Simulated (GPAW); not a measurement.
# Cu2O (Cuprite) (Pn-3m) in GPAW: a series of runs

Aim: see how the results for Cu2O (Cuprite) move with the level of theory and the settings. Levels: revTPSS, PBE+U, LDA. Tasks: equation of state, band structure.

All numbers are computed with GPAW 26.7.0; they aren't measurements. Logs are shortened: lines on timing, memory, paths and dates and some standing lists are left out, and cuts for length are marked. The log counts tension as positive stress, the text compression.

**What was measured.**

From “Importance of surface oxygen vacancies for ultrafast hot carrier relaxation and transport in Cu2O”, 2021, arxiv:2103.03167, for a bulk crystal of Cu2O: band gap 2.17 eV (direct).

How close the calculation comes is told below.

## 1. The crystal as given

It takes space group Pn-3m (No. 224, cubic). The conventional cell has a = 4.260 Å, b = 4.260 Å, c = 4.260 Å, α = 90.00°, β = 90.00°, γ = 90.00°. Cu (site symmetry -3m) has 2 O at 1.84 Å as nearest neighbours. O (site symmetry -43m) has 4 Cu at 1.84 Å as nearest neighbours.

## 2. Equation of state, revTPSS

Contents of run.py:

```python
from ase.eos import EquationOfState
from ase.io import Trajectory, read
from ase.units import GPa
from gpaw import GPAW, PW

atoms = read('Cu2O.xyz')

traj = Trajectory('eos.traj', 'w')
volumes, energies = [], []
for x in [0.94, 0.96, 0.98, 1.0, 1.02, 1.04, 1.06]:
    a = atoms.copy()
    a.set_cell(atoms.cell * x**(1 / 3), scale_atoms=True)
    calc = GPAW(mode=PW(800),
                xc='MGGA_X_REVTPSS+MGGA_C_REVTPSS',
                kpts={'size': (5, 5, 5), 'gamma': True},
                occupations={'name': 'fermi-dirac', 'width': 0.05},
                nbands=51,
                convergence={'density': 1e-05, 'energy': 1e-05},
                eigensolver='davidson',
                maxiter=150,
                txt=f'eos-{x:.2f}.txt')
    a.calc = calc
    energies.append(a.get_potential_energy(force_consistent=True))
    volumes.append(a.get_volume())
    p = -a.get_stress()[:3].mean() / GPa
    calc.write(f'eos-{x:.2f}.gpw')
    traj.write(a)
    print(f'{x:.2f} {volumes[-1]:10.4f} A^3 {energies[-1]:14.6f} eV {p:9.3f} GPa', flush=True)

v0, e0, B = EquationOfState(volumes, energies, eos='birchmurnaghan').fit()
print(f'V0 = {v0:.4f} A^3, E0 = {e0:.6f} eV, B0 = {B / GPa:.2f} GPa')
```

Contents of Cu2O.xyz:

```xyz
6
Lattice="4.2600000000 0.0000000000 0.0000000000 0.0000000000 4.2600000000 0.0000000000 0.0000000000 0.0000000000 4.2600000000" Properties=species:S:1:pos:R:3 pbc="T T T"
Cu     3.1950000000      1.0650000000      3.1950000000
Cu     3.1950000000      3.1950000000      1.0650000000
Cu     1.0650000000      3.1950000000      3.1950000000
Cu     1.0650000000      1.0650000000      1.0650000000
O      2.1300000000      2.1300000000      2.1300000000
O      0.0000000000      0.0000000000      0.0000000000
```

Potentials or basis: GPAW PAW data sets (gpaw-data 1.2.1), pw.

Command:

```
$ OMP_NUM_THREADS=1 python run.py
```

Standard output:

```text
__  _  _
 | _ |_)|_||  |
 |__||  | ||/\| - 26.7.0

Input parameters:
  mode=PW(ecut=800.0),
  convergence={'density': 1e-05, 'energy': 1e-05},
  eigensolver=Davidson(niter=2),
  kpts=MonkhorstPack(size=(5, 5, 5), gamma=True),
  maxiter=150,
  nbands=51,
  occupations=Occupations(name='fermi-dirac', width=0.05),
  xc=XC(name='MGGA_X_REVTPSS+MGGA_C_REVTPSS')

Diagonalizing LCAO Hamiltonian
Converting LCAO to pw mode
    .---------.
   /|         |
  / | Cu      |
 *  |         |
 |  |  O CuCu |
 |  .---------.
 | /Cu       /
 |/         /
 O---------*

Atoms  # Å, Bohr magnetons
|   | symbol |        x |        y |        z |    initial magnetic moments |
|---|--------|----------|----------|----------|-----------------------------|
| 0 |     Cu | 3.129778 | 1.043259 | 3.129778 | ( 0.0000,  0.0000,  0.0000) |
| 1 |     Cu | 3.129778 | 3.129778 | 1.043259 | ( 0.0000,  0.0000,  0.0000) |
| 2 |     Cu | 1.043259 | 3.129778 | 3.129778 | ( 0.0000,  0.0000,  0.0000) |
| 3 |     Cu | 1.043259 | 1.043259 | 1.043259 | ( 0.0000,  0.0000,  0.0000) |
| 4 |      O | 2.086518 | 2.086518 | 2.086518 | ( 0.0000,  0.0000,  0.0000) |
| 5 |      O | 0.000000 | 0.000000 | 0.000000 | ( 0.0000,  0.0000,  0.0000) |

Unit cell  # Å
| periodic |        x |        y |        z |  lengths |    angles |
|----------|----------|----------|----------|----------|-----------|
|      yes | 4.173037 | 0.000000 | 0.000000 | 4.173037 | 90.000000 |
|      yes | 0.000000 | 4.173037 | 0.000000 | 4.173037 | 90.000000 |
|      yes | 0.000000 | 0.000000 | 4.173037 | 4.173037 | 90.000000 |

Number of symmetries: 24
Symmetry operations  # r_c * U_cc + t_c -> r_c
|    | kind |            matrix            |
|----|------|------------------------------|
|  0 |  E   |  1, 0, 0,  0, 1, 0,  0, 0, 1 |
|  1 |  σ   |  1, 0, 0,  0, 0, 1,  0, 1, 0 |
|  2 |  σ   |  1, 0, 0,  0, 0,-1,  0,-1, 0 |
|  3 |  C2  |  1, 0, 0,  0,-1, 0,  0, 0,-1 |
|  4 |  σ   |  0, 1, 0,  1, 0, 0,  0, 0, 1 |
|  5 |  C3  |  0, 1, 0,  0, 0, 1,  1, 0, 0 |
|  6 |  C3  |  0, 1, 0,  0, 0,-1, -1, 0, 0 |
|  7 |  S4  |  0, 1, 0, -1, 0, 0,  0, 0,-1 |
|  8 |  C3  |  0, 0, 1,  1, 0, 0,  0, 1, 0 |
|  9 |  σ   |  0, 0, 1,  0, 1, 0,  1, 0, 0 |
| 10 |  S4  |  0, 0, 1,  0,-1, 0, -1, 0, 0 |
| 11 |  C3  |  0, 0, 1, -1, 0, 0,  0,-1, 0 |
| 12 |  C3  |  0, 0,-1,  1, 0, 0,  0,-1, 0 |
| 13 |  σ   |  0, 0,-1,  0, 1, 0, -1, 0, 0 |
| 14 |  S4  |  0, 0,-1,  0,-1, 0,  1, 0, 0 |
| 15 |  C3  |  0, 0,-1, -1, 0, 0,  0, 1, 0 |
| 16 |  S4  |  0,-1, 0,  1, 0, 0,  0, 0,-1 |
| 17 |  C3  |  0,-1, 0,  0, 0, 1, -1, 0, 0 |
| 18 |  C3  |  0,-1, 0,  0, 0,-1,  1, 0, 0 |
| 19 |  σ   |  0,-1, 0, -1, 0, 0,  0, 0, 1 |
| 20 |  C2  | -1, 0, 0,  0, 1, 0,  0, 0,-1 |
| 21 |  S4  | -1, 0, 0,  0, 0, 1,  0,-1, 0 |
| 22 |  S4  | -1, 0, 0,  0, 0,-1,  0, 1, 0 |
| 23 |  C2  | -1, 0, 0,  0,-1, 0,  0, 0, 1 |

BZ-sampling:
  Number of BZ points: 125
  Number of IBZ points: 10

  Monkhorst-Pack size: [5, 5, 5]
  Monkhorst-Pack shift: [0, 0, 0]

K-points  # in reciprocal-cell coordinates
|   |                                coordinates |     weight |
|---|--------------------------------------------|------------|
| 0 | (  0.00000000,   0.00000000,   0.00000000) | 0.00800000 |
| 1 | (  0.20000000,   0.00000000,   0.00000000) | 0.04800000 |
| 2 | (  0.20000000,   0.20000000,   0.00000000) | 0.09600000 |
| 3 | (  0.20000000,   0.20000000,   0.20000000) | 0.06400000 |
| 4 | (  0.40000000,   0.00000000,   0.00000000) | 0.04800000 |
| 5 | (  0.40000000,   0.20000000,   0.00000000) | 0.19200000 |
| 6 | (  0.40000000,   0.20000000,   0.20000000) | 0.19200000 |
| 7 | (  0.40000000,   0.40000000,   0.00000000) | 0.09600000 |
| 8 | (  0.40000000,   0.40000000,   0.20000000) | 0.19200000 |
| 9 | (  0.40000000,   0.40000000,   0.40000000) | 0.06400000 |

Plane wave coefficients: 3759
Cutoff: 800.0 eV

Spin-components: 1 (collinear spins)
Bands:           51
Projectors:      34
Spin-degeneracy: 2
Datatype:        complex128

Parallelization:
  kpt:    1
  domain: 1
  band:   1

Density:
  Valence electrons: 56.0
  Components: 1
  Grid points: [28 28 28]
  Charge: 0.0  # |e|

Potential:
  Grid points: [28 28 28]

species:
  Cu:
    name:    Copper
    Z:       29.0
    valence: 11
    core:    18
    charge:  0.0  # [|e|]
    compensation charges:
      type: gauss
      rc: 0.33  # [Å]
      lmax: 2
    cutoffs:
      filter: 2.06  # [Å]
      core: 2.43  # [Å]
    projectors
    | kind |    occ | energy [eV] | rcut [Å] |
    |------|--------|-------------|----------|
    |   4s |  1.000 |      -4.609 |    1.164 |
    |   4p |  0.000 |      -0.698 |    1.164 |
    |   3d | 10.000 |      -5.039 |    1.058 |
    |    s |        |      22.603 |    1.164 |
    |    p |        |      26.513 |    1.164 |
    |    d |        |      22.172 |    1.058 |

    Using partial waves for Cu as LCAO basis

  O:
    name:    Oxygen
    Z:       8.0
    valence: 6
    core:    2
    charge:  0.0  # [|e|]
    compensation charges:
      type: gauss
      rc: 0.21  # [Å]
      lmax: 2
    cutoffs:
      filter: 1.17  # [Å]
      core: 0.83  # [Å]
    projectors
    | kind |    occ | energy [eV] | rcut [Å] |
    |------|--------|-------------|----------|
    |   2s |  2.000 |     -23.961 |    0.688 |
    |   2p |  4.000 |      -9.029 |    0.598 |
    |    s |        |       3.251 |    0.688 |
    |    p |        |      18.182 |    0.598 |
    |    d |        |       0.000 |    0.619 |

    Using partial waves for O as LCAO basis

Reference energy: -184167.511967  # eV

eigensolver:
  Davidson
  Converge bands: occupied
  niter=2

density mixing:
  MSR1-Mixer
  Pratt-step length: 0.05
  Maximum mixing coefficient: 0.75
  Old densities: 10
  SVD Regularization: 0.005
  Good broyden scale: 1.0
  Trust region scale: 1.0
  Backstep threshold: 4.0
  History deletion threshold: 6.0
  Fourier metric: weight=20.0, sigma=0.015

occupation numbers:
  Fermi-Dirac:
    width: 0.0500  # eV

poisson solver:
  ecut: 6400.0  # eV

xc functional:
  name: MGGA_X_REVTPSS+MGGA_C_REVTPSS with 2 nearest neighbor stencil

convergence criteria:
- Maximum integral of absolute [dens]ity change: 1e-05 electrons / valence electron
- Maximum [total energy] change in last 3 cyles: 1e-05 eV / valence electron
- Maximum integral of absolute [eigenst]ate change: 4e-08 eV^2 / valence electron
maximum number of iterations: 150

SCF iterations
|iter     | |      energy | eigst |  dens |
|---------|-|-------------|-------|-------|
|iter:   1| |  406.682559 | +3.45 |       |
|iter:   2| |   81.420736 | +1.44 | -0.67 |
|iter:   3| |  -19.999147 | +1.29 | -0.73 |
|iter:   4| |  -19.813922 | -0.39 | -0.81 |
|iter:   5| |   -9.684503 | -0.99 | -0.86 |
|iter:   6| |   -9.530221 | -1.65 | -1.23 |
|iter:   7| |   -9.733614 | -2.24 | -1.32 |
|iter:   8| |   -9.601855 | -2.16 | -1.38 |
|iter:   9| |   -8.996669 | -1.86 | -1.56 |
|iter:  10| |   -9.620961 | -1.79 | -1.95 |
|iter:  11| |   -9.815473 | -2.77 | -1.62 |
|iter:  12| |   -9.478330 | -2.96 | -1.54 |
|iter:  13| |   -9.064683 | -2.42 | -1.65 |
|iter:  14| |   -9.052430 | -2.71 | -2.10 |
|iter:  15| |   -9.056509 | -4.10 | -2.70 |
|iter:  16| |   -9.056366 | -4.89 | -3.01 |
|iter:  17| |   -9.056387c| -5.64 | -3.66 |
|iter:  18| |   -9.056394c| -5.82 | -3.96 |
|iter:  19| |   -9.056394c| -7.02 | -4.98 |
|iter:  20| |   -9.056394c| -7.96c| -4.91 |
|iter:  21| |   -9.056394c| -8.56c| -5.39c|

Converged in 21 steps
Energy contributions relative to reference atoms: (reference = -184167.511967)

Energy contributions:
  Kinetic:         -15.745622
  Coulomb:           5.590787
  Zero:              1.127001
  External:          0.000000
  Xc:               -0.028543
  Entropy:          -0.000035
  Spinorbit:         0.000000
  ----------------------------
  Free energy:      -9.056412
  Extrapolated:     -9.056394

dipole moment: (-11.702118, -11.702118, -11.702118)  # |e|*Ang

Fermi level: 6.391
Eigenvalues  # (at kpt = [0.000, 0.000, 0.000])
| band index |      eig [eV] | occ [0-2] |
|------------|---------------|-----------|
|          0 |       -15.316 |     2.000 |
|        ... |               |           |
|         20 |         4.000 |     2.000 |
|         21 |         4.000 |     2.000 |
|         22 |         4.289 |     2.000 |
|         23 |         4.289 |     2.000 |
|         24 |         4.289 |     2.000 |
|         25 |         6.017 |     1.999 |
[... 8 lines left out ...]
|         34 |        15.484 |     0.000 |
|         35 |        15.484 |     0.000 |
|        ... |               |           |
|         50 |        30.060 |     0.000 |

Gap: 0.671 eV
Transition (v -> c):
  (s=0, k=0, n=27, [0.00, 0.00, 0.00]) -> (s=0, k=0, n=28, [0.00, 0.00, 0.00])
No difference between direct/indirect transitions

Stress tensor  # eV/Ang^3
|         x |         y |         z |
|-----------|-----------|-----------|
| -0.068005 |  0.000000 | -0.000000 |
|  0.000000 | -0.068005 | -0.000000 |
| -0.000000 | -0.000000 | -0.068005 |

# Writing to eos-0.94.gpw (mode='')
```

Wall time 20 min (1 thread of Intel Xeon Platinum 8175M at 2.50GHz (Skylake/Cascade Lake), shared host); peak memory 0.8 GiB.

Results:

```
Equilibrium volume : 13.09 Å³/atom (rough: see the caveat)
Bulk modulus       : 125 GPa (rough)
```

Energy against volume, from the lowest point:
| volume (Å³/atom) | energy (meV/atom) |
| --- | --- |
| 12.112 | 32.85 |
| 12.369 | 17.18 |
| 12.627 | 6.86 |
| 12.885 | 1.28 |
| 13.142 | 0.00 |
| 13.400 | 2.87 |
| 13.658 | 8.84 |

Caveat: with these Cu and Au data sets, volumes or pressures lay over 1.5 % or 2 GPa off other programs in two to four cells of ten; the PAW data sets were made with another functional, which shifts forces and pressure a little; the run has no spin polarisation.

## 3. Band structure, PBE+U

Contents of run.py:

```python
from ase.dft.bandgap import bandgap
from ase.io import read, write
from ase.units import GPa
from gpaw import GPAW, PW

atoms = read('POSCAR')

calc = GPAW(mode=PW(800),
            xc='PBE',
            kpts={'size': (5, 5, 5), 'gamma': True},
            occupations={'name': 'fermi-dirac', 'width': 0.05},
            setups={'Cu': ':d,3.5'},
            nbands=51,
            convergence={'density': 1e-05, 'energy': 1e-05},
            maxiter=150,
            txt='gpaw.txt')
atoms.calc = calc
energy = atoms.get_potential_energy()
forces = atoms.get_forces()
stress = atoms.get_stress()
calc.write('gs.gpw')
write('result.traj', atoms)
print(f'Energy: {energy:.6f} eV')
print('Forces (eV/A):')
print(forces.round(4))
print('Stress (GPa):', (stress / GPa).round(3))
print('Fermi level:', round(calc.get_fermi_level(), 4), 'eV')
print(f'Gap: {bandgap(calc)[0]:.4f} eV, direct: {bandgap(calc, direct=True)[0]:.4f} eV')

path = atoms.cell.bandpath('GXMGRX,MR', npoints=100, eps=1e-4)
bs_calc = calc.fixed_density(kpts=path, symmetry='off', nbands=72,
                             convergence={'bands': 'CBM+6.0', 'eigenstates': 1e-6}, txt='bands.txt')
bs = bs_calc.band_structure()
bs.write('bs.json')
print(f'Gap on the path: {bandgap(bs_calc)[0]:.4f} eV')
```

Contents of POSCAR:

```
Cu2O
1.0
    4.2600000000      0.0000000000      0.0000000000
    0.0000000000      4.2600000000      0.0000000000
    0.0000000000      0.0000000000      4.2600000000
Cu O
4 2
Direct
    0.7500000000      0.2500000000      0.7500000000
    0.7500000000      0.7500000000      0.2500000000
    0.2500000000      0.7500000000      0.7500000000
    0.2500000000      0.2500000000      0.2500000000
    0.5000000000      0.5000000000      0.5000000000
    0.0000000000      0.0000000000      0.0000000000
```

Potentials or basis: GPAW PAW data sets (gpaw-data 1.2.1), pw.

Command:

```
$ OMP_NUM_THREADS=1 python run.py
```

Run time: 4.8 min. Hardware: 1 thread of Intel Xeon Platinum 8175M at 2.50GHz (Skylake/Cascade Lake), shared host; peak memory 0.83 GiB.

It converged, with:

```
Free energy             : -26.4614 eV
Pressure                : 5.6 GPa
Band gap on the k mesh  : 0.74 eV, direct
Band gap along the path : 0.74 eV, direct
```

Levels at the corners of the path, in eV from the valence-band top:
```csv
point,band 25,band 26,band 27,band 28,band 29,band 30,band 31,band 32
Γ,-2.10,0.00,0.00,0.00,0.74,1.74,1.74,8.40
X,-1.52,-1.52,-0.31,-0.31,2.59,2.59,4.65,4.65
M,-1.53,-1.53,-0.62,-0.62,2.27,2.27,4.25,4.25
Γ,-2.10,0.00,0.00,0.00,0.74,1.74,1.74,8.40
R,-0.98,-0.68,-0.68,-0.68,2.95,2.95,2.95,5.27
X,-1.52,-1.52,-0.31,-0.31,2.59,2.59,4.65,4.65
M,-1.53,-1.53,-0.62,-0.62,2.27,2.27,4.25,4.25
R,-0.98,-0.68,-0.68,-0.68,2.95,2.95,2.95,5.27
```

Caveat: with these Cu and Au data sets, volumes or pressures lay over 1.5 % or 2 GPa off other programs in two to four cells of ten.

## 4. Band structure, LDA

Changes to run.py since step 3:

```diff
@@ -3,12 +3,14 @@
 from ase.units import GPa
-from gpaw import GPAW, PW
+from gpaw import GPAW, PW, setup_paths
 
-atoms = read('POSCAR')
+setup_paths.insert(0, '.')
+
+atoms = read('Cu2O.xyz')
 
 calc = GPAW(mode=PW(800),
-            xc='PBE',
+            xc='LDA',
             kpts={'size': (5, 5, 5), 'gamma': True},
             occupations={'name': 'fermi-dirac', 'width': 0.05},
-            setups={'Cu': ':d,3.5'},
-            nbands=51,
+            setups={'Cu': 'jth', 'O': 'jth'},
+            nbands=-23,
             convergence={'density': 1e-05, 'energy': 1e-05},
@@ -29,4 +31,4 @@
 
-path = atoms.cell.bandpath('GXMGRX,MR', npoints=100, eps=1e-4)
-bs_calc = calc.fixed_density(kpts=path, symmetry='off', nbands=72,
+path = atoms.cell.bandpath('GXMGRX,MR', npoints=80, eps=1e-4)
+bs_calc = calc.fixed_density(kpts=path, symmetry='off', nbands=-36,
                              convergence={'bands': 'CBM+6.0', 'eigenstates': 1e-6}, txt='bands.txt')
```

Cu2O.xyz is that of step 2.

Potentials or basis: JTH PAW 2.0, LDA, pw.

Command:

```
$ OMP_NUM_THREADS=1 python run.py
```

Run time: 4.6 min. Hardware: 1 thread of Intel Xeon Platinum 8175M at 2.50GHz (Skylake/Cascade Lake), shared host; peak memory 0.78 GiB.

It converged, with:

- Free energy: -32.4820 eV
- Pressure: -8.5 GPa
- Band gap on the k mesh: 0.54 eV, direct
- Band gap along the path: 0.54 eV, direct

Levels at the corners of the path, in eV from the valence-band top:
```csv
point,band 41,band 42,band 43,band 44,band 45,band 46,band 47,band 48
Γ,-1.56,0.00,0.00,0.00,0.54,1.19,1.19,7.86
X,-1.19,-1.19,-0.41,-0.41,2.26,2.26,4.19,4.19
M,-1.20,-1.20,-0.67,-0.67,1.89,1.89,3.84,3.84
Γ,-1.56,0.00,0.00,0.00,0.54,1.19,1.19,7.86
R,-1.01,-0.57,-0.57,-0.57,2.41,2.41,2.41,4.85
X,-1.19,-1.19,-0.41,-0.41,2.26,2.26,4.19,4.19
M,-1.20,-1.20,-0.67,-0.67,1.89,1.89,3.84,3.84
R,-1.01,-0.57,-0.57,-0.57,2.41,2.41,2.41,4.85
```

Caveat: the program truncates these outside data sets.

## 5. The runs side by side

```tsv
task	level	potentials or basis	U	eigensolver	band path	band points	data set	gap on the mesh (eV)	pressure (GPa)
equation of state	revTPSS	GPAW PAW data sets (gpaw-data 1.2.1), pw	-	davidson	-	-	-	-	-
band structure	PBE+U	GPAW PAW data sets (gpaw-data 1.2.1), pw	Cu d U = 3.5 eV	-	GXMGRX,MR	100	-	0.74	5.6
band structure	LDA	JTH PAW 2.0, LDA, pw	-	-	GXMGRX,MR	80	Cu jth, O jth	0.54	-8.5
```

Alike in all rows: no spin polarisation; cell as given; k mesh 5 × 5 × 5; cutoff (eV) 800; smearing fermi-dirac 0.05 eV.

Caveats: with these Cu and Au data sets, volumes or pressures lay over 1.5 % or 2 GPa off other programs in two to four cells of ten (some runs); the PAW data sets were made with another functional, which shifts forces and pressure a little (some runs); the run has no spin polarisation (some runs); the program truncates these outside data sets (some runs).

Absolute energies hang on the potentials; compare differences alone.

## 6. Against experiment

Step 3. Measured gap of Cu2O: 2.17 eV (direct; quoted in “Importance of surface oxygen vacancies for ultrafast hot carrier relaxation and transport in Cu2O”, 2021, arxiv:2103.03167). This calculation gives 0.74 eV (-1.43 eV). So large a miss can be the level of theory's own, or it may mean another phase, state or a wrong row. The value is that of PBE+U, without temperature or zero-point motion.

Step 4. Against the measured gap of Cu2O, 2.17 eV (direct; quoted in “Importance of surface oxygen vacancies for ultrafast hot carrier relaxation and transport in Cu2O”, 2021, arxiv:2103.03167), the calculated 0.54 eV is off by -1.63 eV. So large a miss can be the level of theory's own, or it may mean another phase, state or a wrong row. The value is that of LDA, without temperature or zero-point motion. Semilocal functionals fall short of measured gaps as a rule.
